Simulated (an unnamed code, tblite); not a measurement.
# Sc2Si2O7 with GFN1-xTB from a Python script

These are simulated results from tblite 0.8.0, not measurements. The cell began as a measured structure and was relaxed with r2SCAN in plane waves (unnamed code). All runs are without spin polarisation.

It is monoclinic, C2/m (No. 12); a = 6.514 Å, b = 8.499 Å, c = 4.688 Å, β = 102.8° in the conventional setting, 11.50 Å³ an atom. Sc has 6 O at 2.09–2.19 Å; Si has 4 O at 1.61–1.63 Å; O has 2 Si at 1.61 Å; O has 1 Si at 1.63 Å and 2 Sc at 2.10 Å; O has 1 Si at 1.63 Å and 2 Sc at 2.09–2.19 Å.

tblite solves periodic systems at the zone centre alone, so the script builds a cluster of 2×1×2 conventional cells (88 atoms), which folds in a coarse mesh of k points.

run.py reads:

```python
import json
from ase import Atoms
from ase.build import make_supercell
from ase.units import Bohr, GPa, Hartree
from tblite.interface import Calculator

atoms = Atoms(['Sc', 'Sc', 'Si', 'Si', 'O', 'O', 'O', 'O', 'O', 'O', 'O'],
              cell=[[3.25688454, -4.24928842, 0.01092212], [3.25688454, 4.24928842, 0.01092212], [-1.05375463, 0.0, 4.56814449]],
              scaled_positions=[[0.690312785, 0.309687215, 0.5], [0.309687215, 0.690312785, 0.5], [0.223962243, 0.223962243, 0.908061646], [0.776037757, 0.776037757, 0.091938354], [0.0, 0.0, 0.0], [0.393878314, 0.393878314, 0.22050379], [0.606121686, 0.606121686, 0.77949621], [0.078415731, 0.393525755, 0.713209243], [0.606474245, 0.921584269, 0.286790757], [0.921584269, 0.606474245, 0.286790757], [0.393525755, 0.078415731, 0.713209243]],
              pbc=True)
cluster = make_supercell(atoms, [[2, 2, 0], [-1, 1, 0], [0, 0, 2]])
calc = Calculator('GFN1-xTB', cluster.numbers, cluster.positions / Bohr, lattice=cluster.cell[:] / Bohr, periodic=cluster.pbc)
calc.set('temperature', 0.02 / Hartree)
calc.set('max-iter', 150)
res = calc.singlepoint()
levels = res.get('orbital-energies') * Hartree
nv = round(res.get('orbital-occupations').sum() / 2)
cells = len(cluster) // len(atoms)
out = {'energy_per_cell': res.get('energy') * Hartree / cells, 'homo': levels[nv - 1], 'lumo': levels[nv],
       'stress': (-res.get('virial') * Hartree / cluster.get_volume() / GPa).tolist(), 'charges': res.get('charges')[:len(atoms)].tolist(), 'electrons': 2 * nv / cells}
json.dump(out, open('results.json', 'w'))
for key, value in out.items():
    print(key, value)
```

Command: `python run.py`.

Output:

```
------------------------------------------------------------
  cycle        total energy    energy error   density error
------------------------------------------------------------
      1     -290.7600400720  -2.9149584E+02   1.1111729E+00
      2     -306.8585886752  -1.6098549E+01   6.3642659E-01
      3     -311.8448986736  -4.9863100E+00   5.1458416E-01
      4     -316.3580882295  -4.5131896E+00   1.2225780E-01
      5     -315.6652516324   6.9283660E-01   1.2266179E-01
      6     -316.3422854555  -6.7703382E-01   5.8244719E-02
      7     -316.4659876942  -1.2370224E-01   2.2773881E-02
      8     -316.4894515229  -2.3463829E-02   7.0817419E-03
      9     -316.4912995407  -1.8480178E-03   3.5717168E-03
     10     -316.4920413827  -7.4184198E-04   5.0064603E-04
     11     -316.4920298095   1.1573237E-05   5.0086551E-04
     12     -316.4920503831  -2.0573565E-05   1.5382837E-04
     13     -316.4920513173  -9.3420920E-07   8.8480290E-05
     14     -316.4920519189  -6.0160011E-07   1.5558491E-05
------------------------------------------------------------

energy_per_cell -1076.5234248010227
homo -17.40163292518101
lumo -15.808048783087816
stress [[7.9306053793861055, -1.2763377953327941e-05, -3.2972308592381303], [-1.2763377953158789e-05, 2.1858389774047056, -2.3927670737283163e-06], [-3.29723085923813, -2.392767074083078e-06, 4.4542783284093375]]
charges [0.8069101901728339, 0.8069137731593958, 0.5119058160814729, 0.5119124406252771, -0.2323325144208499, -0.40368277158362886, -0.40367853830682954, -0.3994911271725381, -0.39949253072539803, -0.39948777829953674, -0.3994861667333631]
electrons 56.0
```

The cycle table is in hartree for the whole cluster, and the lines after it are in eV (the energy for one cell). The printed stress is in GPa and positive in compression, and the pressure is its mean diagonal.

GFN1-xTB gives a gap of 1.59 eV. On the same cell, plane-wave PBE (unnamed code, 6×6×6 k points and the special points) gives a gap of 4.41 eV and r2SCAN a gap of 4.95 eV; on shared hosts these took about 29 and 67 core-seconds on the 11-atom cell. Semilocal gaps usually lie below measured ones. xTB was fitted to molecules, so gaps, charges and pressures of solids can be far off, and the gap also depends on the size of the cluster.

The same script was run on cells scaled at fixed shape and fractional coordinates:

| volume (Å³/atom) | energy (meV/atom) | pressure (GPa, positive in compression) | gap (eV) |
| --- | --- | --- | --- |
| 10.12 | 142.9 | 30.95 | 1.56 |
| 10.81 | 43.6 | 15.93 | 1.58 |
| 11.50 | 0.0 | 4.86 | 1.59 |
| 12.19 | -2.3 | -3.40 | 1.61 |
| 12.88 | 26.4 | -9.63 | 1.62 |

A Birch-Murnaghan fit puts the minimum at 11.88 Å³/atom, 3.3 % above the given cell, with a bulk modulus of 140 GPa at fixed shape.

xTB was fitted mostly to molecules, and a small cluster samples few k points, so gaps, pressures and kinks along a curve can be far from a solid's.
